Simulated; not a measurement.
# LuNi2B2C: the effect of fixed moment

The system is LuNi2B2C.

```xyz
6
Lattice="-1.7330 1.7330 5.2732 1.7330 -1.7330 5.2732 1.7330 1.7330 -5.2732" Properties=species:S:1:pos:R:3 pbc="T T T"
Lu    0.0000    0.0000    0.0000
Ni    1.7330    0.0000    2.6366
Ni    0.0000    1.7330    2.6366
C     0.0000    0.0000    5.2732
B     0.0000    0.0000    6.7600
B     0.0000    0.0000    3.7863
```

The cell is a database's computed one.

Alike in all runs:

```yaml
Program: an electronic-structure code
Task: single point
Functional: PBE
Potentials_or_basis: built-in PAW
Cutoff: "420 eV (not typed: the program's choice for these potentials)"
k_mesh: 9 × 9 × 9
Occupations: fermi-dirac, width 0.05 eV
```

Q: One run gave: energy over the lowest run 3.4 meV/atom; pressure 0.9 GPa; largest force 0.10 eV/Å. Which fixed moment did it use?
A. 0
B. 1.5
C. 4
D. 0.5
E. 2.5

A: D.

```tsv
fixed moment	spin	starting moments	energy over the lowest run (meV/atom)	pressure (GPa)	largest force (eV/Å)
0	collinear spin, program default start	-	0.0	0.8	0.09
0.5	collinear spin, ferromagnetic start	[0.0, 0.25, 0.25, 0.0, 0.0, 0.0] μB	3.4	0.9	0.10
1	collinear spin, ferromagnetic start	[0.0, 0.5, 0.5, 0.0, 0.0, 0.0] μB	21.2	1.5	0.02
1.5	collinear spin, ferromagnetic start	[0.0, 0.75, 0.75, 0.0, 0.0, 0.0] μB	58.8	2.3	0.18
2	collinear spin, ferromagnetic start	[0.0, 1.0, 1.0, 0.0, 0.0, 0.0] μB	111.5	3.2	0.45
2.5	collinear spin, ferromagnetic start	[0.0, 1.25, 1.25, 0.0, 0.0, 0.0] μB	181.8	4.2	0.68
3	collinear spin, ferromagnetic start	[0.0, 1.5, 1.5, 0.0, 0.0, 0.0] μB	269.7	5.3	0.88
4	collinear spin, ferromagnetic start	[0.0, 2.0, 2.0, 0.0, 0.0, 0.0] μB	513.7	9.2	0.87
```

Caveats: the total moment is fixed, so each spin has its own Fermi level; the thresholds are loose for stress.

Run times: 7 timed runs behind this (PBE single point; inputs of 6 atoms) took 11 to 28 s of wall time each (median 21 s), on 2 threads of Arm Neoverse V2. Launch command: `dft run input.yaml --threads 2 --pin off --max-ram 5632MiB --backend cpu --events-out ev --progress --plain --runs-dir out`. The hosts were shared, and the program was a development build.
